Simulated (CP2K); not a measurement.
**NiO in CP2K: the effect of functional**

NiO:

```
CELL_PARAMETERS angstrom
2.95756 0.00000 0.00000
1.47878 2.56132 0.00000
1.47878 0.85377 2.41484
ATOMIC_POSITIONS crystal
Ni 0.00000 0.00000 0.00000
O 0.50000 0.50000 0.50000
```

Alike in all runs:

* Program: CP2K 2026.2
* Task: atomic charges
* Potentials or basis: GTH_POTENTIALS Ni GTH-PBE-q18; POTENTIAL_UZH O GTH-PBE-q6; TZVP-MOLOPT-SR-GTH, TZVP-MOLOPT-PBE-GTH basis
* Density cutoff: 13606 eV
* k mesh: 11 × 11 × 11
* Occupations: fermi-dirac, width 0.05 eV
* Spin: collinear spin, ferromagnetic start
* Starting moments: [2.0, 0.0] μB

**Question.** One run gave: pressure 7.3 GPa; moment 1.93 μB. Which functional did it use?
A. BLYP
B. LDA
C. PBE
D. HLE16

**Answer.** C.

```tsv
functional	pressure (GPa)	moment (μB)
PBE	7.3	1.93
LDA	-16.2	1.14
HLE16	-24.1	2.00
BLYP	15.9	1.94
```

Caveats: the basis of atomic orbitals isn't converged, which shifts pressures, moduli and gaps; a cell with one magnetic atom can't hold antiferromagnetic order, which such compounds often take; the potentials were made for another functional, which shifts forces and pressure (some runs); the potentials were made for a functional far from this one (some runs).

Run times: 4 timed runs behind this (inputs of 2 atoms) took 3.6 to 9.4 min of wall time each, on one thread of Arm Neoverse V2. Launch command: `OMP_NUM_THREADS=1 cp2k.psmp -i nio_charges.inp -o nio_charges.out`. The hosts were shared with other jobs.
